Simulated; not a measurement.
Input and command of a calculation (plane waves; scalar-relativistic PAW potentials unless the input names others):

```yaml
crystal:
  lattice:
    - [-0.0557115681, 2.8966196148, 2.9530697657]
    - [2.8966196148, -0.0557115681, 2.9530697657]
    - [2.8393750161, 2.8393750161, 0.0014759698]
  atoms:
    - { symbol: Al, position: [0.0, 0.0, 0.0] }
    - { symbol: Cu, position: [0.5, 0.5, 0.5] }
    - { symbol: Cu, position: [0.2498204183, 0.2498204183, 0.2501842063] }
    - { symbol: Cu, position: [0.7501795817, 0.7501795817, 0.7498157937] }
basis:
  ecutwfc: 420
kpoints:
  mp_grid: { grid: [16, 16, 16] }
hamiltonian:
  xc: pbe
scf:
  occupations: { method: gaussian, width: 0.1 }
  convergence: { dr2_threshold: 1.0e-14 }
  max_iter: 75
output:
  forces: true
  eigenvalues: true
  stress: true
```

```bash
dft run input.yaml --threads 1 --pin off --max-ram 2560MiB --backend cpu --events-out ev --progress --plain --runs-dir out
```

Abridged log:
```
Basis set: ecut = 420 eV, 953 PW (Γ), exchange–correlation on 60×60×54 points (8 copies of the dense FFT grid, shifted against one another)
Bands: 36, of which v1, the nominal top of the filled ones, is band 30 counted from 1 (29 counted from 0)
Symmetry: 4 space group operations
k-points: 1098 of 4096
SCF iter   1: F=—  HF=-20413.676420 eV  |F-HF|=—  |Δ(HF+E_count)|=         —  Δρ=3.88e-3  dr2=5.74e-3  ethr=1.77e-3  ⟨swp⟩=5.2  Hψ=135575  notcnv=0  defer=127
SCF iter   2: F=—  HF=-20413.675779 eV  |F-HF|=—  |Δ(HF+E_count)|=   6.41e-4  Δρ=8.64e-4  dr2=4.31e-4  ethr=9.56e-6  ⟨swp⟩=2.0  Hψ=66520  notcnv=0  defer=141
SCF iter   3: F=—  HF=-20413.675724 eV  |F-HF|=—  |Δ(HF+E_count)|=   5.54e-5  Δρ=6.73e-4  dr2=2.87e-4  ethr=7.18e-7  ⟨swp⟩=2.6  Hψ=62997  notcnv=0  defer=141
SCF iter   4: F=—  HF=-20413.675686 eV  |F-HF|=—  |Δ(HF+E_count)|=   3.72e-5  Δρ=1.60e-4  dr2=1.10e-5  ethr=4.78e-7  ⟨swp⟩=2.1  Hψ=47497  notcnv=0  defer=141
SCF iter   5: F=—  HF=-20413.675694 eV  |F-HF|=—  |Δ(HF+E_count)|=   7.77e-6  Δρ=8.01e-5  dr2=2.10e-6  ethr=1.84e-8  ⟨swp⟩=2.0  Hψ=68824  notcnv=0  defer=141
SCF iter   6: F=—  HF=-20413.675694 eV  |F-HF|=—  |Δ(HF+E_count)|=   2.20e-7  Δρ=2.82e-5  dr2=2.94e-7  ethr=3.50e-9  ⟨swp⟩=2.0  Hψ=56435  notcnv=0  defer=141
SCF iter   7: F=—  HF=-20413.675694 eV  |F-HF|=—  |Δ(HF+E_count)|=   3.25e-8  Δρ=8.56e-6  dr2=5.86e-8  ethr=4.90e-10  ⟨swp⟩=2.1  Hψ=63665  notcnv=0  defer=141
SCF iter   8: F=—  HF=-20413.675694 eV  |F-HF|=—  |Δ(HF+E_count)|=   1.41e-8  Δρ=2.44e-6  dr2=4.73e-9  ethr=9.76e-11  ⟨swp⟩=2.2  Hψ=60034  notcnv=0  defer=141
SCF iter   9: F=—  HF=-20413.675694 eV  |F-HF|=—  |Δ(HF+E_count)|=   1.72e-9  Δρ=7.72e-7  dr2=3.59e-10  ethr=7.88e-12  ⟨swp⟩=2.0  Hψ=56803  notcnv=0  defer=141
SCF iter  10: F=—  HF=-20413.675694 eV  |F-HF|=—  |Δ(HF+E_count)|=  1.35e-10  Δρ=1.60e-7  dr2=1.69e-11  ethr=5.98e-13 (applied; sched 1.00e-12)  ⟨swp⟩=2.1  Hψ=57797  notcnv=0  defer=166
SCF iter  11: F=—  HF=-20413.675694 eV  |F-HF|=—  |Δ(HF+E_count)|=    0.00e0  Δρ=8.84e-8  dr2=3.02e-12  ethr=2.82e-14 (applied; sched 1.00e-12)  ⟨swp⟩=2.0  Hψ=67402  notcnv=0  defer=1429
SCF iter  12: F=—  HF=-20413.675694 eV  |F-HF|=—  |Δ(HF+E_count)|=  3.64e-12  Δρ=5.78e-8  dr2=8.32e-13  ethr=5.04e-15 (applied; sched 1.00e-12)  ⟨swp⟩=2.0  Hψ=56004  notcnv=0  defer=1440
SCF iter  13: F=—  HF=-20413.675694 eV  |F-HF|=—  |Δ(HF+E_count)|=  3.64e-12  Δρ=5.99e-9  dr2=1.28e-14  ethr=1.39e-15 (applied; sched 1.00e-12)  ⟨swp⟩=2.0  Hψ=67242  notcnv=0  defer=1440
SCF iter  14: F=-20413.675694 eV  HF=-20413.675694 eV  |F-HF|=0.00e0  |Δ(HF+E_count)|=  7.28e-12  Δρ=3.11e-9  dr2=3.84e-15  ethr=1.00e-12  ⟨swp⟩=6.2  Hψ=138512  notcnv=0
SCF 1 converged in 14 iterations: F = -20413.675694 eV  dr2 = 3.84e-15
SCF converged after 14 iterations
Free energy (F): -20413.675694 eV
Harris-Foulkes:  -20413.675694 eV  (|F-HF|=0.00e0)
Internal energy: -20413.670662 eV  (E = F + TS)
E sigma→0 (E₀):  -20413.673178 eV
Entropy (-TS):   -0.005033 eV (-1.258 meV/atom)
Fermi energy:    14.941055 eV
--- Forces (eV/Å), atoms counted from 1 ---
  atom   1  Al     0.00000000     0.00000000     0.00000000
  atom   2  Cu     0.00000000     0.00000000     0.00000000
  atom   3  Cu     0.00007737     0.00007737    -0.00096816
  atom   4  Cu    -0.00007737    -0.00007737     0.00096816
--- Stress (GPa, compression-positive) ---
        2.015213       4.042835      -0.065633
        4.042835       2.015213      -0.065633
       -0.065633      -0.065633       2.089726
  P = ⅓ Tr σ = 2.0401 GPa (20.401 kbar)
```

One setting here is needlessly strict: a threshold far tighter than needed (scf.convergence.dr2_threshold: not typed → 1e-14). It leaves the result as it was and can only cost iterations: the run converged in 14 SCF iterations with an energy at zero smearing within 0.01 meV/atom of the reference's, pressure 2.04 GPa, largest force 0.001 eV/Å, no gap on the mesh. A reference run on usual settings, whose relaxation ended at this geometry, converged, and the end of its own relaxation has pressure 2.04 GPa, largest force 0.001 eV/Å, no gap on the mesh (its cell was held, or driven to that pressure on purpose).

The run took 2.3 min on 1 thread of Arm Neoverse V1, with other jobs on the host, peak memory 1.4 GiB.